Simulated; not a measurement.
**Two states of Sr₂CoWO₆**

```yaml
crystal:
  lattice:
    - [0.00000, 4.00793, 4.00793]
    - [4.00793, 0.00000, 4.00793]
    - [4.00793, 4.00793, 0.00000]
  atoms:
    - { symbol: W, position: [0.00000, 0.00000, 0.00000] }
    - { symbol: Sr, position: [0.25000, 0.25000, 0.25000] }
    - { symbol: Sr, position: [0.75000, 0.75000, 0.75000] }
    - { symbol: O, position: [0.75000, 0.25000, 0.25000] }
    - { symbol: O, position: [0.25000, 0.75000, 0.25000] }
    - { symbol: O, position: [0.25000, 0.75000, 0.75000] }
    - { symbol: O, position: [0.75000, 0.25000, 0.75000] }
    - { symbol: O, position: [0.25000, 0.25000, 0.75000] }
    - { symbol: O, position: [0.75000, 0.75000, 0.25000] }
    - { symbol: Co, position: [0.50000, 0.50000, 0.50000] }
```

Single point with PBE, with U_eff = 3.37 eV on atom 1 d, U_eff = 1.38 eV on atom 10 d (all-electron-ortho-atomic projectors). Cutoff 420 eV, PAW datasets, 5×5×5 Γ-centred k mesh, gaussian filling (width 0.0491 eV).

State A: Co10 up (collinear spin). State B: no moments (no spin polarisation).

Compare the two self-consistent states.

State A is lower by 81.8 meV an atom at zero smearing; in free energy at this smearing B lies +81.0 meV an atom from A.

```json
{"state": "A", "free energy (meV/atom)": "0.0", "largest moment in a small sphere (μB)": "2.52", "net moment (μB/cell)": "3.00", "gap on mesh (eV)": "0.05 (under the smearing)", "pressure (GPa)": "-6.2", "largest force (eV/Å)": "2.50"}
{"state": "B", "free energy (meV/atom)": "81.0", "largest moment in a small sphere (μB)": "0.00", "net moment (μB/cell)": "0.00", "gap on mesh (eV)": "metal", "pressure (GPa)": "-10.7", "largest force (eV/Å)": "1.66"}
```

Origin: a database entry at a rescaled volume. Caveats: another magnetic order, which this cell may not hold, can open a gap; forces this large suggest misplaced atoms in the database entry; atoms or cell far from equilibrium; odd electron count without spin polarisation, so a magnetic state may lie lower; the Fermi level lies in a narrow band between gaps, which spin or distortion may split.

Timing: of two timed runs behind this (inputs of 10 atoms), the shorter needed 38 s of wall time and the longer 2.1 min, on 2 threads of Intel Xeon Platinum 8488C (Sapphire Rapids). Launch command: `dft run input.yaml --threads 2 --pin off --max-ram 5120MiB --backend cpu --events-out ev --progress --plain --runs-dir out`. The hosts were shared, and the program was a development build.
